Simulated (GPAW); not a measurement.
Crystal: ZrC.

```xyz
4
Lattice="3.3915 0.0000 0.0000 -1.6957 2.9371 0.0000 0.0000 0.0000 5.2901" Properties=species:S:1:pos:R:3 pbc="T T T"
Zr    1.6957    0.9790    3.9675
Zr    0.0000    1.9581    1.3225
C     0.0000    0.0000    2.6450
C     0.0000    0.0000    0.0000
```

The cell comes from a database or a generator and needn't be the stable form of this composition.

| Item | Value |
| --- | --- |
| Program | GPAW 26.7.0 |
| Task | relaxation of cell and atoms |
| Functional | PBEsol |
| Dispersion | D4 |
| Potentials or basis | PAW data sets generated in the run's folder for this functional |
| Cutoff | 800 eV |
| Basis | pw |
| k mesh | 6 × 6 × 4 |
| Occupations | fermi-dirac, width 0.05 eV |
| Spin | no spin polarisation |

At the start: pressure -10.5 GPa; volume 13.17 Å³/atom.

Task: How do energy, volume and symmetry change on relaxing?

Result: Over 8 steps the energy falls by 21.7 meV/atom and the volume is 12.56 Å³/atom (-4.7 %); space group P6_3/mmc (No. 194, to 0.05 Å).

The path:
```
step  energy change (eV)  largest force (eV/Å)  pressure (GPa)  volume (Å³)
   1              0.0000                0.0000          -10.48        52.69
   2             -0.0290                0.0000           -8.65        52.21
   3             -0.0844                0.0000            0.62        50.07
   4             -0.0850                0.0000            0.10        50.18
   5             -0.0854                0.0000           -0.13        50.23
   6             -0.0863                0.0000           -0.47        50.30
   7             -0.0866                0.0000           -0.35        50.28
   8             -0.0866                0.0000           -0.09        50.23
```

Final structure:
```
Zr C
1.0
     3.32244    0.00000    0.00000
    -1.66122    2.87732    0.00000
     0.00000    0.00000    5.25388
Zr C
2 2
Cartesian
  1.6612 0.9591 3.9404
  0.0000 1.9182 1.3135
  0.0000 0.0000 2.6269
  0.0000 0.0000 0.0000
```

Caveat: the real-space grid changes only in steps as the cell moves; pairwise dispersion overbinds metals, which lowers pressure and volume.

Timing: the PBEsol+D4 cell relaxation behind this (4 atoms in its input) took 4.3 min of wall time on one thread of Intel Xeon 6975P-C (Granite Rapids). The host was shared with other jobs, which can slow a run.
